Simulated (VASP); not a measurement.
A run of VASP 6.6.1:

Contents of INCAR:

```
PREC = Accurate
ENCUT = 600
EDIFF = 1E-6
ISMEAR = -1
SIGMA = 0.05
LREAL = F
LASPH = T
NELM = 150
ALGO = Normal
ISIF = 3
LWAVE = F
LCHARG = F
ISPIN = 2
MAGMOM = 1 1
LORBIT = 11
LMAXMIX = 4
GGA = PS
IBRION = 2
NSW = 40
EDIFFG = -0.01
```

File KPOINTS:

```
regular mesh
0
Gamma
  8 8 8
```

File POSCAR:

```
TiNi
1.0
    2.9880661300      0.0000000000      0.0000000000
    0.0000000000      2.9880661300      0.0000000000
    0.0000000000      0.0000000000      2.9880661300
Ni Ti
1 1
Direct
    0.0000000000      0.0000000000      0.0000000000
    0.5000000000      0.5000000000      0.5000000000
```

Potentials or basis: VASP PAW PBE potentials, release 64 (Ni, Ti_sv).

The run is started by

```bash
$ cat potpaw_PBE.64/Ni/POTCAR potpaw_PBE.64/Ti_sv/POTCAR > POTCAR
$ mpirun -np 1 vasp_std > vasp.out
```

Hardware: 1 thread of Intel(R) Xeon(R) Platinum 8259CL CPU @ 2.50GHz (Skylake/Cascade Lake) (shared host).

Problem. Estimate the wall time of this run.

Solution. It took 53 s on 1 thread of Intel(R) Xeon(R) Platinum 8259CL CPU @ 2.50GHz (Skylake/Cascade Lake), with other jobs on the host, peak memory 0.17 GiB. Counts: scf iterations 36, k points 35, ion steps 3.
